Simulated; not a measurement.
Crystal: HgF2.

```xyz
3
Lattice="0.0000 2.7700 2.7700 2.7700 0.0000 2.7700 2.7700 2.7700 0.0000" Properties=species:S:1:pos:R:3 pbc="T T T"
Hg    0.0000    0.0000    0.0000
F     4.1550    4.1550    4.1550
F     1.3850    1.3850    1.3850
```

Base run:

```yaml
Program: an electronic-structure code
Functional: LDA
Potentials_or_basis: built-in PAW
Cutoff: "420 eV (not typed: the program's choice for these potentials)"
k_mesh: 8 × 8 × 8
Occupations: fermi-dirac, width 0.05 eV
Spin: no spin polarisation
```

Its results: band gap on the k mesh 0.70 eV, direct; pressure -5.0 GPa.

Question: The run is repeated on the same cell with these changes: functional from LDA to PBEsol. What comes out?

Answer: Band gap on the k mesh 0.80 eV, direct; pressure -0.1 GPa.

PBEsol binds less tightly than LDA, so the same cell stands under more pressure.

Caveats: spin-orbit coupling is left out, which moves the levels of the heavy elements; the PAW data sets come from PBE, with cores solved anew for the run's functional, which leaves a small shift of forces and pressure.

Wall time of the runs with 3 atoms in the input: PBEsol band structure, 4.1 s on 2 threads of Arm Neoverse N1; LDA band structure, 4.8 s on one thread of Intel Xeon at 2.3 GHz. The times give a sense of scale, and aren't a controlled comparison. The hosts were shared, and the program was a development build.
